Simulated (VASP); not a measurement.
# MgPd3 (Pm-3m) in VASP: a series of runs

One crystal, MgPd3, is run at these levels: PBE+D3(BJ); tasks: single point, relaxation of cell and atoms.

Everything below comes from runs of VASP 6.6.1. Logs are shortened: lines on timing, memory, paths and dates and some standing lists are left out, and cuts for length are marked.

## 1. The structure

It takes space group Pm-3m (No. 221, cubic). The conventional cell has a = 3.970 Å, b = 3.970 Å, c = 3.970 Å, α = 90.00°, β = 90.00°, γ = 90.00°. Around Mg (site symmetry m-3m) lie 12 Pd at 2.81 Å. Around Pd (site symmetry 4/mmm) lie 4 Mg at 2.81 Å and 8 Pd at 2.81 Å.

The cell comes from a database or a generator and needn't be the stable form of this composition.

## 2. Single point, PBE+D3(BJ) (relaxed again under DFT PBE+D3(BJ), scalar-relativistic, plane waves, PAW)

Contents of INCAR:

```
SYSTEM = MgPd3
ALGO     = Fast           ! electronic algorithm
EDIFF    = 1E-6           ! SCF threshold, eV
ENCUT    = 520            ! plane-wave cutoff, eV
GGA      = PE             ! functional
ISIF     = 2              ! what is computed and relaxed
ISMEAR   = 0              ! smearing method
IVDW     = 12             ! dispersion correction
LASPH    = .TRUE.         ! aspherical terms in the spheres
LCHARG   = .TRUE.         ! write CHGCAR
LELF     = .TRUE.         ! ELF
LREAL    = .FALSE.        ! projectors in reciprocal space
LVHAR    = .TRUE.       
LWAVE    = .FALSE.        ! write WAVECAR
NBANDS   = 24             ! bands
NELM     = 100            ! most SCF steps
PREC     = Accurate       ! precision mode
SIGMA    = 0.1            ! smearing width, eV
```

Contents of KPOINTS:

```
k-points
0
G
  10 10 10
  0 0 0
```

Contents of POSCAR:

```
MgPd3
1.0
    3.9094727960      0.0000000000      0.0000000000
    0.0000000000      3.9094727960      0.0000000000
    0.0000000000      0.0000000000      3.9094727960
Mg Pd
1 3
Direct
    0.0000000000      0.0000000000      0.0000000000
    0.0000000000      0.5000000000      0.5000000000
    0.5000000000      0.5000000000      0.0000000000
    0.5000000000      0.0000000000      0.5000000000
```

Potentials or basis: VASP PAW PBE potentials, release 64 (Mg, Pd).

The run is started by

```
cat potpaw_PBE.64/Mg/POTCAR potpaw_PBE.64/Pd/POTCAR > POTCAR
mpirun -np 1 vasp_std > vasp.out
```

OUTCAR:

```text
SYSTEM = MgPd3
   EDIFF = 1E-6
   ENCUT = 520
   GGA = PE
   ISIF = 2
   ISMEAR = 0
   IVDW = 12
   LASPH = .TRUE.
   LREAL = .FALSE.
   NELM = 100
   PREC = Accurate
 IVDW          = 12

 ion  position               nearest neighbor table
   1  0.000  0.000  0.000-   2 2.76   3 2.76   4 2.76   2 2.76   4 2.76   2 2.76   3 2.76   2 2.76
                             3 2.76   4 2.76   4 2.76   3 2.76
   2  0.000  0.500  0.500-   1 2.76   3 2.76   4 2.76   1 2.76   3 2.76   1 2.76   4 2.76   1 2.76
                             3 2.76   4 2.76   3 2.76   4 2.76
   3  0.500  0.500  0.000-   1 2.76   2 2.76   4 2.76   2 2.76   4 2.76   1 2.76   4 2.76   4 2.76
                             1 2.76   2 2.76   2 2.76   1 2.76
   4  0.500  0.000  0.500-   1 2.76   2 2.76   3 2.76   1 2.76   3 2.76   2 2.76   3 2.76   3 2.76
                             1 2.76   2 2.76   1 2.76   2 2.76

  LATTYP: Found a simple cubic cell.
 ALAT       =     3.9094727960

  Lattice vectors:

 A1 = (   3.9094727960,   0.0000000000,   0.0000000000)
 A2 = (   0.0000000000,   3.9094727960,   0.0000000000)
 A3 = (   0.0000000000,   0.0000000000,   3.9094727960)

Analysis of symmetry for initial positions (statically):
=====================================================================
 Subroutine PRICEL returns:
 Original cell was already a primitive cell.

 Routine SETGRP: Setting up the symmetry group for a
 simple cubic supercell.

 Subroutine GETGRP returns: Found 48 space group operations
 (whereof 48 operations were pure point group operations)
 out of a pool of 48 trial point group operations.

The static configuration has the point symmetry O_h .

Analysis of symmetry for dynamics (positions and initial velocities):
=====================================================================
 Subroutine PRICEL returns:
 Original cell was already a primitive cell.

 Routine SETGRP: Setting up the symmetry group for a
 simple cubic supercell.

 Subroutine GETGRP returns: Found 48 space group operations
 (whereof 48 operations were pure point group operations)
 out of a pool of 48 trial point group operations.

The dynamic configuration has the point symmetry O_h .

 Subroutine INISYM returns: Found 48 space group operations
 (whereof 48 operations are pure point group operations),
 and found     1 'primitive' translations

----------------------------------------------------------------------------------------

                                     Primitive cell

  volume of cell :      59.7523

  direct lattice vectors                    reciprocal lattice vectors
     3.909472796  0.000000000  0.000000000     0.255788965  0.000000000  0.000000000
     0.000000000  3.909472796  0.000000000     0.000000000  0.255788965  0.000000000
     0.000000000  0.000000000  3.909472796     0.000000000  0.000000000  0.255788965

  length of vectors
     3.909472796  3.909472796  3.909472796     0.255788965  0.255788965  0.255788965

  position of ions in fractional coordinates (direct lattice)
     0.000000000  0.000000000  0.000000000
     0.000000000  0.500000000  0.500000000
     0.500000000  0.500000000  0.000000000
     0.500000000  0.000000000  0.500000000

  ion indices of the primitive-cell ions
   primitive index   ion index
                 1           1
                 2           2
                 3           3
                 4           4

----------------------------------------------------------------------------------------

 KPOINTS: k-points

Automatic generation of k-mesh.
 Grid dimensions read from file:
 generate k-points for:   10   10   10

 Generating k-lattice:

  Cartesian coordinates                     Fractional coordinates (reciprocal lattice)
     0.025578896  0.000000000  0.000000000     0.100000000  0.000000000  0.000000000
     0.000000000  0.025578896  0.000000000     0.000000000  0.100000000  0.000000000
     0.000000000  0.000000000  0.025578896     0.000000000  0.000000000  0.100000000

  Length of vectors
     0.025578896  0.025578896  0.025578896

  Shift w.r.t. Gamma in fractional coordinates (k-lattice)
     0.000000000  0.000000000  0.000000000

 Subroutine IBZKPT returns following result:
 ===========================================

 Found     56 irreducible k-points:

 Following reciprocal coordinates:
            Coordinates               Weight
  0.000000  0.000000  0.000000      1.000000
  0.100000  0.000000  0.000000      6.000000
  0.200000  0.000000  0.000000      6.000000
  0.300000  0.000000  0.000000      6.000000
  0.400000  0.000000  0.000000      6.000000
  0.500000  0.000000  0.000000      3.000000
[... 16 lines left out ...]
  0.200000  0.100000  0.100000     24.000000
  0.300000  0.100000  0.100000     24.000000
 [... further k-points ...]
   k-points           NKPTS =     56   k-points in BZ     NKDIM =     56   number of bands    NBANDS=     24
   number of dos      NEDOS =    301   number of ions     NIONS =      4
   total plane-waves  NPLWV =  27000
   dimension x,y,z NGX =    30 NGY =   30 NGZ =   30
   dimension x,y,z NGXF=    60 NGYF=   60 NGZF=   60
   ions per type =               1   3
   NGX,Y,Z   is equivalent  to a cutoff of  12.76, 12.76, 12.76 a.u.
   NGXF,Y,Z  is equivalent  to a cutoff of  25.51, 25.51, 25.51 a.u.
 SYSTEM =  MgPd3
   PREC   = accura    normal or accurate (medium, high low for compatibility)
   ISTART =      0    job   : 0-new  1-cont  2-samecut
   ICHARG =      2    charge: 1-file 2-atom 10-const
   ISPIN  =      1    spin polarized calculation?
   LNONCOLLINEAR =      F non collinear calculations
   LSORBIT =      F    spin-orbit coupling
   LASPH  =      T    aspherical Exc in radial PAW
   ENCUT  =  520.0 eV  38.22 Ry    6.18 a.u.   7.27  7.27  7.27*2*pi/ulx,y,z
   NELM   =    100;   NELMIN=  2; NELMDL= -5     # of ELM steps
   EDIFF  = 0.1E-05   stopping-criterion for ELM
   LREAL  =      F    real-space projection
   EDIFFG = 0.1E-04   stopping-criterion for IOM
   NSW    =      0    number of steps for IOM
   IBRION =     -1    ionic relax: 0-MD 1-quasi-New 2-CG
   NFREE  =      0    steps in history (QN), initial steepest desc. (CG)
   ISIF   =      2    stress and relaxation
   ISYM   =      2    0-nonsym 1-usesym 2-fastsym
   POTIM  = 0.5000    time-step for ionic-motion
   TEBEG  =    0.0;   TEEND  =   0.0 temperature during run
   PSTRESS=    0.0 pullay stress
   NELECT =      32.0000    total number of electrons
   NUPDOWN=      -1.0000    fix difference up-down
   EMIN   =  10.00;   EMAX   =-10.00  energy-range for DOS
   EFERMI =   0.00;   METHOD = LEGACY
   ISMEAR =     0;   SIGMA  =   0.10  broadening in eV -4-tet -1-fermi 0-gaus
   EFERMI_NEDOS =   21; number of points for ismear=-14 and -15
   IALGO  =     68    algorithm
   IMIX   =      4    mixing-type and parameters
     AMIX     =   0.40;   BMIX     =  1.00
     AMIX_MAG =   1.60;   BMIX_MAG =  1.00
  volume/ion in A,a.u.               =      14.94       100.81
  Fermi-wavevector in a.u.,A,eV,Ry     =   1.329454  2.512304 24.047587  1.767448
  Thomas-Fermi vector in A             =   2.458615
   LORBIT       =      0    0 simple, 1 ext, 2 COOP (PROOUT), +10 PAW based schemes
   GGA     = PE    functional components
   LHFCALC =     F    Hartree Fock is set to
   AEXX    =    0.0000 exact exchange contribution
   IVDW    =    12    specifies the selected vdW correction
   LEPSILON=     F    determine dielectric tensor
   LRPA    =     F    only Hartree local field effects (RPA)
 non-spin polarized calculation
 RMM-DIIS sequential band-by-band and
 Gauss-broadening in eV      SIGMA  =   0.10
  energy-cutoff  :      520.00
  volume of cell :       59.75
 maximum number of plane-waves:      1640
 NGX is ok and might be reduce to    30
   NGX = 15   NGY = 15   NGZ = 15

 number of electron      32.0000027 magnetization

 Free energy of the ion-electron system (eV)
  ---------------------------------------------------
  ext. energy  EPLUGINS =         0.00000000
  ---------------------------------------------------
  free energy    TOTEN  =       -19.01618494 eV

  energy without entropy =      -18.99673507  energy(sigma->0) =      -19.00646000

 E-fermi :   8.3263     XC(G=0): -12.2708

 val. band max:        8.3233755453   @ k =   0.3000   0.2000   0.2000
 cond. band min:       8.3275586805   @ k =   0.1000   0.0000   0.0000
 fundamental gap:      0.0041831352
 Fermi energy:         8.3262888455

 k-point     1 :       0.0000    0.0000    0.0000
  band No.  band energies     occupation
      1       1.0035      2.00000
      2       2.9989      2.00000
      3       3.9188      2.00000
      4       3.9188      2.00000
      5       3.9188      2.00000
      6       4.0018      2.00000
[... 16 lines left out ...]
     23      20.1299      0.00000
     24      20.1299      0.00000

 k-point     2 :       0.1000    0.0000    0.0000
  band No.  band energies     occupation
      1       1.1178      2.00000
      2       3.0688      2.00000
      3       3.9482      2.00000
      4       3.9719      2.00000
      5       3.9719      2.00000
      6       4.0057      2.00000
[... 16 lines left out ...]
     23      20.0049      0.00000
     24      20.0463      0.00000

 k-point     3 :       0.2000    0.0000    0.0000
  band No.  band energies     occupation
      1       1.4524      2.00000
      2       3.2661      2.00000
      3       4.0067      2.00000
      4       4.0303      2.00000
      5       4.1275      2.00000
      6       4.1275      2.00000
[... 16 lines left out ...]
     23      19.2846      0.00000
     24      19.2849      0.00000
[... 514 lines left out ...]
 k-point    23 :       0.2000    0.1000    0.1000
  band No.  band energies     occupation
      1       1.6651      2.00000
      2       3.3944      2.00000
      3       4.0472      2.00000
      4       4.1174      2.00000
      5       4.2036      2.00000
      6       4.2751      2.00000
[... 16 lines left out ...]
     23      18.2203      0.00000
     24      19.6096      0.00000

 k-point    24 :       0.3000    0.1000    0.1000
  band No.  band energies     occupation
      1       2.1733      2.00000
      2       3.6613      2.00000
      3       4.0892      2.00000
      4       4.1864      2.00000
      5       4.4405      2.00000
      6       4.4607      2.00000
[... 16 lines left out ...]
     23      17.9517      0.00000
     24      20.1218      0.00000

 [... further k-points ...]

------------------------ aborting loop because EDIFF is reached ----------------------------------------

 Edisp (eV)   -2.38191

 E8    (eV) :    -1.0510

  FORCE on cell =-STRESS in cart. coord.  units (eV):
  Direction    XX          YY          ZZ          XY          YZ          ZX
  --------------------------------------------------------------------------------------
  -------------------------------------------------------------------------------------
  Total      -0.04962    -0.04962    -0.04962     0.00000     0.00000    -0.00000
  in kB      -1.33039    -1.33039    -1.33039     0.00000     0.00000    -0.00000
  external pressure =       -1.33 kB  Pullay stress =        0.00 kB

 VOLUME and BASIS-vectors are now :
 -----------------------------------------------------------------------------
  energy-cutoff  :      520.00
  volume of cell :       59.75
      direct lattice vectors                 reciprocal lattice vectors
     3.909472796  0.000000000  0.000000000     0.255788965  0.000000000  0.000000000
     0.000000000  3.909472796  0.000000000     0.000000000  0.255788965  0.000000000
     0.000000000  0.000000000  3.909472796     0.000000000  0.000000000  0.255788965

 POSITION                                       TOTAL-FORCE (eV/Angst)
 -----------------------------------------------------------------------------------
      0.00000      0.00000      0.00000         0.000000      0.000000      0.000000
      0.00000      1.95474      1.95474         0.000000      0.000000      0.000000
      1.95474      1.95474      0.00000         0.000000      0.000000      0.000000
      1.95474      0.00000      1.95474         0.000000      0.000000      0.000000
 -----------------------------------------------------------------------------------
    total drift:                                0.000000      0.000000     -0.000000

  FREE ENERGIE OF THE ION-ELECTRON SYSTEM (eV)
  ---------------------------------------------------
  free  energy   TOTEN  =       -21.3980977573 eV

  energy  without entropy=      -21.3786478839  energy(sigma->0) =      -21.38837282
```

It took 38 s on 1 thread of AMD EPYC 9R45 (Zen 5), shared host; peak memory 0.19 GiB.

Results:

```
Free energy                : -21.3981 eV
Pressure                   : -0.1 GPa
Band gap on the k mesh     : none (metal or under the smearing width)
Dispersion energy per atom : -0.595 eV
```

Caveat: pairwise dispersion overbinds metals, which lowers pressure and volume.

[end of part 1 of 3]
